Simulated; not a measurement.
## SiO₂: pressure coefficient of the gap from its deformation potential

Theory: DFT LDA, scalar-relativistic, plane waves, PAW. Cutoff 420 eV, mesh 4×6×6 in the first runs.

The relaxed cell is Ama2 with a = 8.253 Å, b = 8.763 Å, c = 4.958 Å. An equation of state gives B0 = 21.2 GPa at V0 = 14.933 Å³/atom, and gaps on the k mesh of 5.713 eV at 14.490 Å³/atom, 5.627 eV at 14.938 Å³/atom, 5.548 eV at 15.386 Å³/atom.

Question: Predict dE_g/dP at zero pressure, and compare with cells relaxed under pressure.

Answer: A parabola in ln V through the three points has the slope a = dE_g/d ln V = -2.76 eV at V0. Since dP = −B d ln V, dE_g/dP = −a/B = 130.3 meV/GPa. Separate runs under pressure gave gaps (over the zone) of 5.351 eV at -1.99 GPa, 5.627 eV at -0.01 GPa, 5.856 eV at 1.95 GPa, a slope of 127.8 meV/GPa at zero. The two routes agree within 2.5 meV/GPa. Compression widens this gap. Pressure coefficients of semilocal functionals are as a rule better than their gaps.

This form isn't the usual stable structure of the compound.

Cost: 15 of the runs behind this (inputs of 12 atoms) took 62 s to 8.4 min of wall time each (median 84 s), on 2 threads of Arm Neoverse V2 or Intel Xeon at 2.5 GHz (Skylake/Cascade Lake). The hosts were shared with other jobs. The program was a development build.
